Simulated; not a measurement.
# AgI: response to strain, part 2 of 2

Aim: deform AgI (equal xx and yy strain of -2 %) and compute stress, forces and field gradients with LAPW, PAW and all-electron datasets made for the crystal.

DFT PBEsol; a database cell (COD). «Crystal datasets» are all-electron PAW datasets made for this crystal. Earlier steps stand in the parts before.

**5. Datasets made for this crystal**

Input file input.yaml:

```yaml
crystal:
  lattice:
    - [4.4884, 0.0, 0.0]
    - [0.0, 4.4884, 0.0]
    - [0.0, 0.0, 6.0]
  atoms:
    - { symbol: Ag, position: [0.0, 0.0, 0.0] }
    - { symbol: Ag, position: [0.5, 0.5, 0.0] }
    - { symbol: I, position: [0.5, 0.0, 0.3] }
    - { symbol: I, position: [0.0, 0.5, 0.7] }
kpoints:
  mp_grid: { grid: [5, 5, 4] }
scf:
  occupations: { method: fermi_dirac, width: 0.01 }
hamiltonian:
  xc: pbesol
  pseudopotentials: { kind: all_electron, datasets: crystal }
output:
  forces: true
  stress: true
  eigenvalues: true
  efg: { contact_densities: true }
```

Command:

```console
> dft run input.yaml --threads 1 --pin off --max-ram 6144MiB --backend cpu --events-out ev --progress --plain --runs-dir out
```

Log:

```text
hamiltonian.pseudopotentials.datasets: crystal makes datasets for this crystal and solves the spheres of its atoms anew in each pass: cutoff 240.0 eV, the density's 960.0 eV; for an error of 0.50 meV an atom under PBE, 2.0 meV for the cell; an energy difference from a run of another recipe may be off by several times the error for the cell, under r2SCAN by more, where some 0.1 meV an atom stays at smaller errors; Ag in spheres of 1.376 Å, 11 of its electrons in bands, 8 on its site; I in spheres of 1.376 Å, 7 of its electrons in bands, 10 on its site; only band paths and densities of states list, in semicore columns, the levels of the semicore shells that are solved separately: 4s of Ag, 4p of Ag, 4d of I
Ag, I: output.efg is read without spin–orbit coupling, which moves field gradients at and beside such atoms by some per cent and up to a factor of two; PAW files take it under magnetization.noncollinear and magnetization.spin_orbit
Engine: dft
Pseudopotentials: kind: all_electron
Pseudopotential: Ag, paw, valence charge 19, recommended cutoff 240 eV (normal), Koelling and Harmon's equation, gaussian nucleus
Pseudopotential: I, paw, valence charge 17, recommended cutoff 240 eV (normal), Koelling and Harmon's equation, gaussian nucleus
Functional definition: PBEsol
  exchange = pbesol_x
  correlation = pbesol_c
Crystal: 4 atoms, lattice volume = 120.874 Å³
Basis set: ecut = 240 eV, 1027 PW (Γ), exchange–correlation on 48×48×64 points (8 copies of the dense FFT grid, shifted against one another)
Bands: 22, of which v1, the nominal top of the filled ones, is band 18 counted from 1 (17 counted from 0)
Symmetry: 16 space group operations
Space group: P4/nmm (ITA 129), of the structure as read, at distance tolerance 4.9e-5 Å
k-points: 18 of 100
Non-local potential: Ag, projectors of the file, l = 0: 1, l = 1: 1, l = 2: 2
Non-local potential: I, projectors of the file, l = 0: 1, l = 1: 1
PAW form: soft (Blöchl's): semilocal exchange-correlation on the pseudo side does not see the compensation charge
PAW one-centre angular grid: Ag, 590 points (default); XC on its mesh's 1875 points in the sphere
PAW one-centre angular grid: I, 110 points (default); XC on its mesh's 1859 points in the sphere
Initial density: superposition of atomic densities (neutral atoms: chi_scale 0, normalization atom)
Initial wavefunctions: pseudopotential atomic-orbital guess
Functional: x = pbesol(κ = 0.804, μ = 0.12345679012345678), c = pbesol(β = 0.046)
iter 1 solved again at ethr=3.69e-3 eV; its pass at ethr=1.00e-1 eV (dr2=1.33e0 eV) is discarded
SCF iter   1: F=—  HF=-676299.628264 eV  |F-HF|=—  |Δ(HF+E_count)|=         —  Δρ=2.58e-2  dr2=1.16e0  ethr=3.69e-3  ⟨swp⟩=4.9  Hψ=2168  notcnv=0
preconditioner: auto → Resta (q_TF=auto, 2.230 Å⁻¹)  ε∞=7.7  [insulator: Δε(μ)=0.977 eV  Ē_g=7.823 eV  σ=0.010 eV  W_gap=1.00  n_scr=20 (ndim 8)  ℏωp=20.3 eV  f_vac=0.005  D(μ)=0.00/eV (n_scr^D=0)  ε∞_Penn≈7.7]
iter 2 solved again at ethr=3.11e-4 eV; its pass at ethr=3.24e-3 eV (dr2=1.12e-1 eV) is discarded
SCF iter   2: F=—  HF=-676299.379713 eV  |F-HF|=—  |Δ(HF+E_count)|=   2.49e-1  Δρ=8.36e-3  dr2=1.08e-1  ethr=3.11e-4  ⟨swp⟩=3.0  Hψ=1810  notcnv=0  defer=1
SCF iter   3: F=—  HF=-676299.334789 eV  |F-HF|=—  |Δ(HF+E_count)|=   4.49e-2  Δρ=3.78e-3  dr2=2.17e-2  ethr=3.00e-4  ⟨swp⟩=2.3  Hψ=797  notcnv=0
SCF iter   4: F=—  HF=-676299.336584 eV  |F-HF|=—  |Δ(HF+E_count)|=   1.79e-3  Δρ=2.04e-3  dr2=4.36e-3  ethr=6.03e-5  ⟨swp⟩=3.6  Hψ=1125  notcnv=0  defer=3
SCF iter   5: F=—  HF=-676299.337792 eV  |F-HF|=—  |Δ(HF+E_count)|=   1.21e-3  Δρ=1.04e-3  dr2=1.20e-3  ethr=1.21e-5  ⟨swp⟩=2.5  Hψ=801  notcnv=0  defer=3
SCF iter   6: F=—  HF=-676299.337828 eV  |F-HF|=—  |Δ(HF+E_count)|=   3.62e-5  Δρ=1.65e-4  dr2=3.64e-5  ethr=3.33e-6  ⟨swp⟩=3.2  Hψ=987  notcnv=0  defer=2
SCF iter   7: F=—  HF=-676299.337872 eV  |F-HF|=—  |Δ(HF+E_count)|=   4.42e-5  Δρ=8.83e-5  dr2=1.05e-5  ethr=1.01e-7  ⟨swp⟩=3.1  Hψ=850  notcnv=0  defer=1
SCF iter   8: F=—  HF=-676299.337878 eV  |F-HF|=—  |Δ(HF+E_count)|=   5.55e-6  Δρ=1.65e-5  dr2=5.35e-7  ethr=2.92e-8  ⟨swp⟩=3.0  Hψ=835  notcnv=0
SCF iter   9: F=—  HF=-676299.337878 eV  |F-HF|=—  |Δ(HF+E_count)|=   6.38e-7  Δρ=1.05e-5  dr2=2.11e-7  ethr=1.49e-9  ⟨swp⟩=3.0  Hψ=975  notcnv=0
SCF iter  10: F=-676299.337878 eV  HF=-676299.337878 eV  |F-HF|=1.16e-10  |Δ(HF+E_count)|=   6.73e-8  Δρ=4.06e-6  dr2=3.27e-8  ethr=5.85e-10  ⟨swp⟩=2.7  Hψ=739  notcnv=0
SCF 1 converged in 10 iterations: F = -676299.337879 eV  dr2 = 3.27e-8
  Residual-converged pass: ⟨swp⟩=3.5  Hψ=1039  notcnv=0  max |occ|·‖R‖ = 6.7e-6 eV (tolerance 6.7e-6 eV)  dr2=3.30e-8  dr2_onsite=7.41e-9  max |Δocc| = 0.0e0
SCF converged after 10 iterations
Free energy (F): -676299.337879 eV
Harris-Foulkes:  -676299.337879 eV  (|F-HF|=1.16e-10)
Internal energy: -676299.337879 eV  (E = F + TS)
E sigma→0 (E₀):  -676299.337879 eV
Past the cutoff: the bands carry plane waves up to 1.75 times it, of which those up to 1.5 times it add -0.000355 eV an atom, each by itself; the spheres take 0.000446 eV an atom off the energy for waves past 1.75 times it
By the cutoff:   a pressure is off by up to 0.007 GPa (1.2 times the spheres' own share and the shells' term, over an atom's volume, and 0.004 GPa: a bound that held against runs at twice the plane waves)
Past the cutoffs: a stress includes 0.0016 GPa for waves and charges beyond them, in addition to the slope of what the spheres take
In the spheres:  the bands' charges fall short by 1.0e-6 e at most (sound up to 1e-3), those of shells solved beside the bands by 1.8e-7 e (sound up to 5e-4)
Fermi energy:    10.386352 eV
--- Per-component energies (eV) ---
  The terms above E_closure are by the made datasets' own strengths, without shells solved beside the bands.
--- Forces (eV/Å), atoms counted from 1 ---
  atom   1  Ag     0.00000000     0.00000000     0.00000000
  atom   2  Ag     0.00000000     0.00000000    -0.00000000
  atom   3  I      0.00000000     0.00000000    -0.24787615
  atom   4  I      0.00000000     0.00000000     0.24787615
  max |Σ_I F_I| component: 2.78e-17 eV/Å
--- Stress (GPa, compression-positive) ---
       -1.140434       0.000000       0.000000
        0.000000      -1.140434       0.000000
        0.000000       0.000000      -0.514783
  P = ⅓ Tr σ = -0.9319 GPa (-9.319 kbar)
  It holds what live shells' own plane waves past their cutoff add
--- PAW observables at the nuclei: V_zz in 10²¹ V/m², potentials from the cell's mean, atoms counted from 1 ---
  atom   1  Ag V_zz =    -0.806075   η = 0.0000   by run symmetry: allowed
            electrostatic potential = -7473.275695 V   contact ρ = 946952.548556 e/Å³
  atom   2  Ag V_zz =    -0.806075   η = 0.0000   by run symmetry: allowed
            electrostatic potential = -7473.275695 V   contact ρ = 946952.548556 e/Å³
  atom   3  I  V_zz =   +13.126712   η = 0.0000   by run symmetry: allowed
            electrostatic potential = -8887.068613 V   contact ρ = 1601484.318440 e/Å³
  atom   4  I  V_zz =   +13.126712   η = 0.0000   by run symmetry: allowed
            electrostatic potential = -8887.068613 V   contact ρ = 1601484.318440 e/Å³
--- Band table (eV; the first three rows and the last of 18) ---
  k-point 0: bands = ["-3.2109", "-2.5144", "4.7366", "5.3837", "5.4479", "5.4479", "5.6269", "6.1866", "6.1866", "6.7504", "6.9471", "7.0261", "7.4904", "7.8050", "7.8050", "8.9236", "9.8073", "9.8073", "10.9585", "13.1971"]
  k-point 1: bands = ["-3.1284", "-2.6099", "4.7920", "5.2845", "5.3629", "5.3629", "5.6272", "6.2636", "6.2636", "6.7634", "6.9657", "7.0260", "7.4904", "8.0205", "8.0205", "8.6599", "9.4881", "9.4881", "11.8068", "13.3681"]
  k-point 2: bands = ["-2.9910", "-2.7604", "4.9011", "5.1331", "5.2937", "5.2937", "5.6275", "6.3212", "6.3212", "6.7764", "6.9630", "7.0260", "7.4904", "8.4017", "8.4017", "8.5165", "9.0148", "9.0148", "13.0433", "13.6784"]
  k-point 17: bands = ["-2.6663", "-2.6399", "5.1643", "5.3669", "5.7469", "5.7931", "5.9006", "5.9806", "6.2704", "6.2926", "6.6996", "6.7942", "6.8030", "6.9015", "7.3493", "7.9162", "8.1579", "8.6434", "13.7900", "14.3418"]
```

It took 11 s on 1 thread of Intel Xeon Platinum 8488C (Sapphire Rapids), shared host; peak memory 0.58 GiB.

Result: pressure -0.93 GPa; gap on the k mesh 1.15 eV; largest force 0.248 eV/Å; Vzz Ag1 -0.81 (η = 0.00), I3 13.13 (η = 0.00) (10²¹ V/m²).

**6. Side by side**

Stress (GPa, compression positive):

| method | xx | yy | zz | yz | xz | xy |
| --- | --- | --- | --- | --- | --- | --- |
| LAPW | -1.14 | -1.14 | -0.51 | 0.00 | 0.00 | 0.00 |
| PAW | -1.15 | -1.15 | -0.52 | 0.00 | 0.00 | 0.00 |
| crystal datasets | -1.14 | -1.14 | -0.51 | 0.00 | 0.00 | 0.00 |

Forces (eV/Å):

| atom | LAPW x | LAPW y | LAPW z | PAW x | PAW y | PAW z | crystal datasets x | crystal datasets y | crystal datasets z |
| --- | --- | --- | --- | --- | --- | --- | --- | --- | --- |
| Ag1 | 0.000 | 0.000 | 0.000 | 0.000 | 0.000 | 0.000 | 0.000 | 0.000 | 0.000 |
| Ag2 | 0.000 | 0.000 | 0.000 | 0.000 | 0.000 | 0.000 | 0.000 | 0.000 | 0.000 |
| I3 | 0.000 | 0.000 | -0.248 | 0.000 | 0.000 | -0.250 | 0.000 | 0.000 | -0.248 |
| I4 | 0.000 | 0.000 | 0.248 | 0.000 | 0.000 | 0.250 | 0.000 | 0.000 | 0.248 |

| method | pressure (GPa) | gap on the k mesh (eV) | largest force (eV/Å) | Vzz Ag1 (10²¹ V/m²) | Vzz I3 (10²¹ V/m²) | SCF cycles, all passes |
| --- | --- | --- | --- | --- | --- | --- |
| LAPW | -0.93 | 1.15 | 0.248 | – | – | 9 |
| PAW | -0.94 | 1.15 | 0.250 | -0.81 | 13.01 | 7 |
| crystal datasets | -0.93 | 1.15 | 0.248 | -0.81 | 13.13 | 10 |

**7. What came out**

The summary covers parts 1 to 2.

| quantity | value |
| --- | --- |
| pressure | LAPW -0.93, PAW -0.94, crystal datasets -0.93 GPa |
| largest shear or deviatoric stress (LAPW) | 0.42 GPa |

In words: The largest part of the stress beyond the pressure is 0.42 GPa in size, in the zz component; the atoms are carried along and not relaxed. No run of the undeformed cell stands beside it, so the pressure holds what the given cell had before the change. PAW: stress within 0.01 GPa of LAPW, forces within 2 meV/Å. Crystal datasets: stress within 0.01 GPa of LAPW, forces within 1 meV/Å. Spin-orbit coupling is left out, though the cell holds I; in elements this heavy it can shift bands and gaps by tenths of an eV.

The gaps are Kohn-Sham values of a semilocal functional, not quasiparticle or optical gaps. Such gaps usually fall short of the measured ones; spin-orbit coupling, left out here, narrows gaps with I, so the two errors partly cancel.
